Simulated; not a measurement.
MnIr: the effect of functional

MnIr:

```
CELL_PARAMETERS angstrom
1.32460 0.76476 4.23986
-1.32460 0.76476 4.23986
0.00000 -1.52951 4.23986
ATOMIC_POSITIONS crystal
Ir 0.00000 0.00000 0.00000
Mn 0.50000 0.50000 0.50000
```

The cell comes from a database or a generator and needn't be the stable form of this composition.

Alike in all runs:

* Program: an electronic-structure code
* Task: band structure
* Potentials or basis: all-electron LAPW, scalar-relativistic
* Cutoff: 300 eV (chosen from the basis error)
* Basis error allowed: 0.001 eV/atom
* k mesh: 12 × 12 × 12
* Occupations: fermi-dirac, width 0.05 eV
* Spin: collinear spin, ferromagnetic start
* Starting moments: [0.6, 4.0] μB

```tsv
functional	pressure (GPa)	moment (μB)
PBEsol	-7.7	1.20
LDA	-17.0	0.66
r2SCAN	?	?
```

Task: What does the run with functional r2SCAN give?

Result: Pressure 22.8 GPa; moment 3.32 μB.

Caveats: the moment fell far below its start of 4 μB, so a state of higher moment may lie lower in energy (some runs).

Wall time of the runs with 2 atoms in the input: LDA band structure, 92 s; PBEsol band structure, 95 s; r2SCAN band structure, 2.2 min. They ran on 2 threads of Arm Neoverse V1. This isn't a like-for-like benchmark. The hosts were shared with other jobs. The program was a development build.
